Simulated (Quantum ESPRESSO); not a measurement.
## LiBr: dielectric tensor and Born charges under several settings

```
CELL_PARAMETERS angstrom
0.00000 2.75065 2.75065
2.75065 0.00000 2.75065
2.75065 2.75065 0.00000
ATOMIC_POSITIONS crystal
Br 0.50000 0.50000 0.50000
Li 0.00000 0.00000 0.00000
```

All runs used Quantum ESPRESSO 7.5; potentials PseudoDojo 0.4.1 SR PBEsol standard; given cell; no spin polarisation; cutoff 1007 eV; occupations smeared at first, fixed for the response.

| level | k mesh (s: shifted) | pressure (GPa) | ε∞ (diagonal) | Born charge of atom 1 (e) | sum of the Born charges (e) |
| --- | --- | --- | --- | --- | --- |
| PBEsol | 4 × 4 × 4 | -1.2 | 3.72 | -1.37 | -0.13 |
| PBEsol | 6 × 6 × 6 | -1.3 | 3.51 | -1.25 | -0.01 |
| PBEsol | 8 × 8 × 8 | ? | ? | ? | ? |
| PBEsol | 10 × 10 × 10 | -1.3 | 3.48 | -1.23 | 0.00 |

What stands in the row left open?

Pressure -1.3 GPa; ε∞ 3.48; Born charge of atom 1 -1.24 e; sum of the Born charges 0.00 e.

Caveats: some runs use coarse meshes; on a mesh that holds Γ this program's dielectric tensor can be off by some percent beyond the error of the mesh.

For the row left open. Caveat: on a mesh that holds Γ this program's dielectric tensor can be off by some percent beyond the error of the mesh.

Time and hardware: 4 timed runs behind this (inputs of 2 atoms) took 46 s to 5.1 min of wall time each, on one thread of Intel Xeon Platinum 8259CL (Skylake/Cascade Lake). The hosts were shared with other jobs.
